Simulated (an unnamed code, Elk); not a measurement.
# ZrB$_{2}$: computed DOS

```xyz
3
Lattice="3.1650 0.0000 0.0000 -1.5825 2.7410 0.0000 0.0000 0.0000 3.5200" Properties=species:S:1:pos:R:3 pbc="T T T"
Zr    0.0000    0.0000    0.0000
B     0.0000    1.8273    1.7600
B     1.5825    0.9137    1.7600
```

The cell is COD entry 1510856, as deposited and not checked against the literature; nothing was relaxed.

Computed with DFT, PBE, all-electron APW+lo, Dirac cores, scalar-relativistic bands in Elk 11.2.3 with local patches.

The runs use a Γ-centred 10×10×8 k mesh, Fermi–Dirac smearing of 0.0272 eV, R·Kmax = 8 on the mean sphere radius, lmax = 10, no spin polarisation; the unnamed code's LAPW agrees with Elk's plain run of this crystal in finding no gap (where the two part, Elk's levels and gaps are left out).

States per eV and cell, averaged over 0.6 eV, from -9.6 to 5.9 eV, with energies (bin centres) from the Fermi level; empty bins are left out. The partial columns, the largest 5 alone, are parts inside the muffin-tin spheres by angular momentum, or the part between the spheres (interstitial), summed over atoms of an element.

```tsv
E (eV)	total	interstitial	Zr d	B p	B s	Zr p
-9.4	0.76	0.41	0.04	0.06	0.23	0.02
-8.8	0.32	0.17	0.01	0.03	0.09	0.01
-8.2	0.23	0.12	0.01	0.03	0.05	0.01
-7.6	0.69	0.37	0.04	0.11	0.15	0.02
-7.1	0.66	0.35	0.04	0.11	0.13	0.02
-6.5	0.53	0.28	0.04	0.10	0.08	0.01
-5.9	0.63	0.35	0.05	0.14	0.06	0.01
-5.3	0.81	0.45	0.06	0.21	0.05	0.02
-4.8	1.16	0.62	0.10	0.35	0.03	0.03
-4.2	1.26	0.67	0.14	0.37	0.04	0.03
-3.6	1.76	0.95	0.25	0.46	0.02	0.05
-3.0	2.06	1.09	0.31	0.55	0.01	0.07
-2.4	1.51	0.79	0.30	0.33	0.01	0.06
-1.9	1.25	0.65	0.36	0.19	0.00	0.03
-1.3	0.81	0.40	0.29	0.10	0.00	0.01
-0.7	0.35	0.17	0.14	0.04	0.00	0.00
-0.1	0.15	0.07	0.07	0.01	0.00	0.00
0.5	0.28	0.12	0.11	0.03	0.00	0.00
1.0	0.76	0.32	0.31	0.10	0.00	0.00
1.6	1.13	0.48	0.45	0.15	0.02	0.01
2.2	1.19	0.47	0.52	0.14	0.02	0.01
2.8	1.38	0.49	0.70	0.13	0.02	0.01
3.3	1.33	0.45	0.70	0.12	0.03	0.01
3.9	1.60	0.51	0.84	0.16	0.04	0.01
4.5	2.08	0.63	1.13	0.19	0.07	0.02
5.1	1.68	0.47	0.96	0.13	0.07	0.01
5.7	1.15	0.34	0.56	0.13	0.06	0.01
```

Task: Which of the resolved shells contributes most within 0.3 eV of the Fermi level?

Result: Zr d, with 43 % of all states there; B p follows with 10 %.

Task: Where is the centre of the filled Zr d states between -15 eV and the top of the filled states?

Result: -3.26 eV from the Fermi level.

Wall time with 3 atoms in the input: unnamed code, 22 s on one thread (processor not recorded). Time covers all that its run computed. Some hosts were shared, so the times are rough. The unnamed code was a development build.
